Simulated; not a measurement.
The cell is COD entry 1521079, as deposited and not checked against the literature; nothing was relaxed.

Below is the log of a run of the program.

```
Sr: projections on atomic orbitals take those of the free atom 1s2 2s2 2p6 3s2 3p6 3d10 4s2 4p6 5s2, of charge +0.00 (hamiltonian.pseudopotentials.projection_atoms)
Al: projections on atomic orbitals take those of the free atom 1s2 2s2 2p6 3s2 3p1, of charge +0.00 (hamiltonian.pseudopotentials.projection_atoms)
H: projections on atomic orbitals take those of the free atom 1s1, of charge +0.00 (hamiltonian.pseudopotentials.projection_atoms)
LAPW: plane waves up to 8.977 Å⁻¹, error target 1.0e-3 eV per atom; small_component_spin mean_spin; H in spheres of 0.639 Å, 1 of its electrons in bands, Dirac shells []; Al in spheres of 1.067 Å, 11 of its electrons in bands, Dirac shells []; Sr in spheres of 1.151 Å, 28 of its electrons in bands, Dirac shells []
Engine: dft
Pseudopotentials: kind: all_electron
Pseudopotential: Sr, LAPW, valence charge 28, Koelling and Harmon's equation, gaussian nucleus
Pseudopotential: Al, LAPW, valence charge 11, Koelling and Harmon's equation, gaussian nucleus
Pseudopotential: H, LAPW, valence charge 1, Koelling and Harmon's equation, gaussian nucleus
Functional definition: PBE
  parameter kappa = 0.804
  parameter beta = 0.06672455060314922
  exchange = pbe_x(kappa = kappa, mu = beta*pi^2/3)
  correlation = pbe_c(beta = beta)
Crystal: 5 atoms, lattice volume = 83.733 Å³
Basis set: ecut = 307.026773964969 eV, 1033 PW (Γ), exchange–correlation at level 2
Bands: 32, of which v1, the nominal top of the filled ones, is band 26 counted from 1 (25 counted from 0)
Symmetry: 12 space group operations
Space group: P-3m1 (ITA 164), of the structure as read, at distance tolerance 4.4e-5 Å
k-points: 17 of 100
Non-local potential: Sr, projectors of the file, none
Non-local potential: Al, projectors of the file, none
Non-local potential: H, projectors of the file, none
Initial density: superposition of atomic densities (chi_scale 0.1, normalization cell, long waves kept (reshape's long-wave potential 0.03 eV rms))
Initial wavefunctions: plane waves of lowest kinetic energy (no species holds an atomic orbital)
Functional: x = pbe(κ = 0.804, μ = 0.2195149727645171), c = pbe(β = 0.06672455060314922)
iter 1 solved again at ethr=3.33e-3 eV; its pass at ethr=1.00e-1 eV (dr2=1.73e0 eV) is discarded
SCF iter   1: F=—  HF=-99768.008422 eV  |F-HF|=—  |Δ(HF+E_count)|=         —  Δρ=4.22e-2  dr2=1.73e0  ethr=3.33e-3  ⟨swp⟩=2.0  Hψ=3553  notcnv=0
preconditioner: auto → Resta (q_TF=auto, 2.520 Å⁻¹)  ε∞=3.8  [insulator: Δε(μ)=0.392 eV  Ē_g=7.617 eV  σ=0.030 eV  W_gap=0.67  n_scr=20 (ndim 8)  ℏωp=12.8 eV  f_vac=0.000  D(μ)=0.89/eV (n_scr^D=2)  ε∞_Penn≈3.8]
SCF iter   2: F=—  HF=-99767.528042 eV  |F-HF|=—  |Δ(HF+E_count)|=   4.80e-1  Δρ=2.21e-2  dr2=5.15e-1  ethr=3.33e-3  ⟨swp⟩=2.9  Hψ=1606  notcnv=0
iter 3 solved again at ethr=2.20e-5 eV; its pass at ethr=9.90e-4 eV (dr2=1.15e-2 eV) is discarded
SCF iter   3: F=—  HF=-99767.379283 eV  |F-HF|=—  |Δ(HF+E_count)|=   1.49e-1  Δρ=3.11e-3  dr2=1.15e-2  ethr=2.20e-5  ⟨swp⟩=2.0  Hψ=2835  notcnv=0
SCF iter   4: F=—  HF=-99767.383067 eV  |F-HF|=—  |Δ(HF+E_count)|=         —  Δρ=6.22e-4  dr2=3.11e-4  ethr=2.20e-5  ⟨swp⟩=3.0  Hψ=1632  notcnv=0
the basis was enlarged: its passes take 261.7 KiB over the memory plan, 2 of 2 planned eigensolver slots
SCF iter   5: F=—  HF=-99767.382496 eV  |F-HF|=—  |Δ(HF+E_count)|=   5.71e-4  Δρ=3.08e-4  dr2=7.91e-5  ethr=5.98e-7  ⟨swp⟩=3.0  Hψ=1506  notcnv=0
SCF iter   6: F=—  HF=-99767.382535 eV  |F-HF|=—  |Δ(HF+E_count)|=   3.92e-5  Δρ=8.85e-5  dr2=5.89e-6  ethr=1.52e-7  ⟨swp⟩=3.0  Hψ=1545  notcnv=0
SCF iter   7: F=—  HF=-99767.382535 eV  |F-HF|=—  |Δ(HF+E_count)|=   1.03e-7  Δρ=1.11e-5  dr2=1.38e-7  ethr=1.13e-8  ⟨swp⟩=3.0  Hψ=1543  notcnv=0
SCF iter   8: F=-99767.382535 eV  HF=-99767.382535 eV  |F-HF|=5.25e-9  |Δ(HF+E_count)|=   7.91e-8  Δρ=3.83e-6  dr2=1.17e-8  ethr=2.65e-10  ⟨swp⟩=3.0  Hψ=1543  notcnv=0
SCF 1 converged in 8 iterations: F = -99767.382535 eV  dr2 = 1.17e-8
NSCF: frozen V_eff on 65 k-points
SCF converged after 8 iterations
Free energy (F): -99767.382535 eV
Harris-Foulkes:  -99767.382535 eV  (|F-HF|=5.25e-9)
Internal energy: -99767.380144 eV  (E = F + TS)
E sigma→0 (E₀):  -99767.381340 eV
Entropy (-TS):   -0.002390 eV (-0.478 meV/atom)
Fermi energy:    7.685974 eV
--- Per-component energies (eV) ---
  E_band       = -4387.259490
  E_kinetic    = 102360.690841
  E_xc         = -3896.563695
  E_electrostatic = -198231.507291  (all electrons and nuclei)
  E_smearing   = -0.002390  (= −TS)
  E_closure    = 0.000000  (closes the sum)
  E_atoms      = -99750.032869  (free atoms, spherical and without spin; not in F)
  Σ components = -99767.382535   (vs F -99767.382535, Δ=0.00e0)
  Basis errors (estimates in eV, not in F): energy 5.7e-4 per atom: plane waves 5.3e-4 (3.2e-4 summed), levels above the bands 3.3e-67, relativity 5.0e-8, radial functions 4.4e-5, core shells 6.0e-11; eigenvalues (radial functions only) 5.4e-6; not estimated: angular momenta, meshes, grids; target (lapw.basis_error) 1.0e-3; muffin-tin radii H 0.639 Å, Al 1.067 Å, Sr 1.151 Å
--- Forces (eV/Å), atoms counted from 1 ---
  atom   1  Sr    -0.00000000    -0.00000000     0.00000000
  atom   2  Al     0.00000000     0.00000000     0.11118557
  atom   3  Al     0.00000000    -0.00000000    -0.11118557
  atom   4  H     -0.00000000    -0.00000000    -0.06963366
  atom   5  H     -0.00000000     0.00000000     0.06963366
  max |Σ_I F_I| component: 2.31e-18 eV/Å
--- Stress (GPa, compression-positive) ---
        0.226765      -0.000000      -0.000000
        0.000000       0.226765      -0.000000
       -0.000000      -0.000000       0.200495
  P = ⅓ Tr σ = 0.2180 GPa (2.180 kbar)
--- Band table (eV; the first three rows and the last of 17) ---
  k-point 0: bands = ["-320.6820", "-243.0547", "-243.0486", "-243.0486", "-114.9957", "-114.9933", "-114.9933", "-114.9894", "-114.9894", "-95.0908", "-95.0864", "-56.5701", "-56.5673", "-56.5443", "-56.5443", "-56.5243", "-56.5243", "-27.9809", "-10.0213", "-9.9666", "-9.9666", "-1.0155", "3.4566", "4.3741", "7.2088", "7.2088", "8.1356", "10.4591", "10.4591", "11.5402", "11.5402", "11.6731"]
  k-point 1: bands = ["-320.6820", "-243.0547", "-243.0486", "-243.0486", "-114.9957", "-114.9933", "-114.9933", "-114.9894", "-114.9894", "-95.0908", "-95.0864", "-56.5702", "-56.5673", "-56.5443", "-56.5443", "-56.5242", "-56.5242", "-27.9802", "-10.0521", "-9.9642", "-9.9642", "-0.5969", "2.2493", "4.9281", "7.5330", "7.5330", "8.8773", "9.4520", "9.4520", "10.7559", "10.7559", "10.9351"]
  k-point 2: bands = ["-320.6820", "-243.0547", "-243.0486", "-243.0486", "-114.9957", "-114.9933", "-114.9933", "-114.9894", "-114.9894", "-95.0908", "-95.0864", "-56.5702", "-56.5673", "-56.5443", "-56.5443", "-56.5243", "-56.5243", "-27.9795", "-10.0824", "-9.9619", "-9.9619", "0.3370", "0.8638", "5.2420", "8.1303", "8.1303", "8.8778", "8.8778", "9.3118", "9.6221", "9.6221", "11.0393"]
  k-point 16: bands = ["-320.6820", "-243.0547", "-243.0486", "-243.0486", "-114.9957", "-114.9933", "-114.9933", "-114.9894", "-114.9894", "-95.0890", "-95.0881", "-56.5692", "-56.5686", "-56.5461", "-56.5368", "-56.5315", "-56.5225", "-27.9737", "-10.0788", "-10.0493", "-10.0180", "1.3883", "1.9325", "3.7459", "3.9741", "5.7685", "9.5196", "10.5259", "12.1405", "12.4466", "12.6051", "13.0447"]
--- Löwdin populations: 5 sites ---
  site symbol       q [e]
     0     Sr     36.1766
     1     Al     13.5426
     2     Al     13.5426
     3      H      1.2637
     4      H      1.2637
  spilling = 0.003196 (of n_electrons = 66.000000)
```

The cell and starting positions:

```
CELL_PARAMETERS angstrom
4.52530 0.00000 0.00000
-2.26265 3.91902 0.00000
0.00000 0.00000 4.72140
ATOMIC_POSITIONS crystal
Sr 0.00000 0.00000 0.00000
Al 0.33333 0.66667 0.45890
Al 0.66667 0.33333 0.54110
H 0.33333 0.66667 0.09760
H 0.66667 0.33333 0.90240
```

Parts of the input that the log doesn't repeat:

```yaml
  band_path:
    path:
      - [0.0, 0.0, 0.0]
      - [0.5, 0.0, 0.0]
      - [0.3333333333, 0.3333333333, 0.0]
      - [0.0, 0.0, 0.0]
      - [0.0, 0.0, 0.5]
      - [0.5, 0.0, 0.5]
      - [0.3333333333, 0.3333333333, 0.5]
      - [0.0, 0.0, 0.5]
      - [0.5, 0.0, 0.5]
    npoints: 8
output:
  forces: true
  stress: true
  eigenvalues: true
  populations: true
  dos: { projected: true, de: 0.2, e_range: [-14, 8] }
```

Q: Write the input that produced this log.

A: 
```yaml
crystal:
  lattice:
    - [4.525297939, 0.0, 0.0]
    - [-2.2626489695, 3.9190229748, 0.0]
    - [0.0, 0.0, 4.7214]
  atoms:
    - { symbol: Sr, position: [0.0, 0.0, 0.0] }
    - { symbol: Al, position: [0.3333333333, 0.6666666667, 0.4589] }
    - { symbol: Al, position: [0.6666666667, 0.3333333333, 0.5411] }
    - { symbol: H, position: [0.3333333333, 0.6666666667, 0.0976] }
    - { symbol: H, position: [0.6666666667, 0.3333333333, 0.9024] }
kpoints:
  mp_grid: { grid: [5, 5, 4] }
  band_path:
    path:
      - [0.0, 0.0, 0.0]
      - [0.5, 0.0, 0.0]
      - [0.3333333333, 0.3333333333, 0.0]
      - [0.0, 0.0, 0.0]
      - [0.0, 0.0, 0.5]
      - [0.5, 0.0, 0.5]
      - [0.3333333333, 0.3333333333, 0.5]
      - [0.0, 0.0, 0.5]
      - [0.5, 0.0, 0.5]
    npoints: 8
scf:
  occupations: { method: fermi_dirac, width: 0.03 }
hamiltonian:
  xc: pbe
  pseudopotentials: { kind: all_electron, lapw: { basis_error: 0.001 } }
output:
  forces: true
  stress: true
  eigenvalues: true
  populations: true
  dos: { projected: true, de: 0.2, e_range: [-14, 8] }
```
This is the input that was run; digits and keys that the log doesn't show could differ in an equivalent one.

The run behind this (5 atoms in its input) took 18 s of wall time on 2 threads (processor not recorded). The program was a development build.
